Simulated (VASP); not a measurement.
CSO:

```
S O C
1.0
     3.29399    1.90179    2.02352
    -3.29399    1.90179    2.02352
     0.00000   -3.80357    2.02352
S O C
1 1 1
Cartesian
  0.0000 0.0000 3.2842
  0.0000 0.0000 6.0189
  0.0000 0.0000 4.8425
```

The cell comes from a database or a generator and needn't be the stable form of this composition.

```yaml
Program: VASP 6.6.1
Task: single point
Functional: PBE
Potentials_or_basis: VASP PAW PBE potentials, release 64 (S, O, C)
Cutoff: 520 eV
k_mesh: 7 × 7 × 7
Occupations: fermi-dirac, width 0.05 eV
Spin: no spin polarisation
```

On this cell: pressure 0.2 GPa; largest force 0.029 eV/Å; band gap on the k mesh 4.93 eV, indirect (least direct gap 5.06 eV).

The same run follows on a disturbed copy (atoms moved at random, drawn with an rms of 0.05 Å):

```
S O C
1.0
     3.29399    1.90179    2.02352
    -3.29399    1.90179    2.02352
     0.00000   -3.80357    2.02352
S O C
1 1 1
Direct
  0.53721 0.54183 0.53875
  0.98830 0.99803 0.99781
  0.80369 0.80745 0.79619
```

**Question.** What does the disturbed cell give?

**Answer.** The energy moves by +14.2 meV/atom; pressure -1.1 GPa; largest force 2.109 eV/Å; band gap on the k mesh 4.68 eV, indirect (least direct gap 4.82 eV).

Forces on the atoms (eV/Å):
```
S    0.043  0.185  1.563
O    0.050  0.181  0.512
C   -0.093 -0.366 -2.075
```

Stress tensor (GPa, compression positive):
```
 0.23 -0.01 -0.03
-0.01  0.20 -0.16
-0.03 -0.16 -3.85
```

Caveats: the standard files for N, O and F lose accuracy on very short bonds; an odd mesh through Γ misses points on the zone boundary, where band edges often lie.

Time and hardware: of two timed runs behind this (PBE single point; inputs of 3 atoms), the shorter needed 15 s of wall time and the longer 56 s, on one MPI rank of Intel Xeon Platinum 8559C (Emerald Rapids). Launch command: `mpirun -np 1 vasp_std > vasp.out`. The hosts were shared, so the times are rough.
